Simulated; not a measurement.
Runs of the program on TiSe2. It takes space group P-3m1 (No. 164, trigonal). Conventional cell: a = 3.536 Å, b = 3.536 Å, c = 6.004 Å, α = 90.00°, β = 90.00°, γ = 120.00°. Se (site symmetry 3m) is surrounded by 3 Ti at 2.55 Å. Ti (site symmetry -3m) has 6 Se at 2.55 Å as nearest neighbours.

```csv
task,level,potentials or basis,cell,k mesh,cutoff (eV),points for each segment of the path,mesh quality,gap on the mesh (eV),pressure (GPa),largest force (eV/Å)
relaxation of cell and atoms,HSE06,built-in PAW,relaxed,5 × 5 × 3,420,-,coarse,-,0.0,-
band structure,HSE06,built-in PAW,as given,5 × 5 × 3,420,4,coarse,none,(a),0.29
band structure,PBE,SPMS NC,as given,9 × 9 × 5,816,14,not flagged,none,1.5,0.08
band structure,PBE,built-in PAW,as given,9 × 9 × 5,420,14,not flagged,none,1.5,0.07
single point,PBE,built-in PAW,as given,12 × 12 × 6,420,-,not flagged,none,1.5,0.07
```

Alike in all rows: no spin polarisation; smearing fermi-dirac 0.05 eV.

Problem. Estimate the missing entries.

Solution. (a) 0.2.

Caveats: some runs use coarse meshes; this functional lacks dispersion, which binds the layers, so the pressure and a relaxed spacing across them are unreliable; the PAW data sets come from PBE, with cores solved anew for the run's functional, which leaves a small shift of forces and pressure (some runs); the plane-wave basis is chosen anew once the cell has moved, so the energies of steps on either side of that aren't comparable (some runs); the thresholds are loose for stress (some runs).

A k mesh can miss the band edges, and the runs leave out spin-orbit coupling on Se.

A gap of «none» marks a metal or a gap under the smearing width.

Wall time of the runs with 3 atoms in the input: PBE single point, 6.2 s; PBE band structure (2 runs), 5.5 to 16 s each; HSE06 band structure, 4.1 min; HSE06 cell relaxation, 5 min. They ran on 2 threads of Arm Neoverse V1. Launch command of the longest: `dft run input.yaml --threads 2 --pin off --max-ram 5632MiB --backend cpu --events-out ev --progress --plain --runs-dir out`. This isn't a like-for-like benchmark. The hosts were shared with other jobs. The program was a development build.
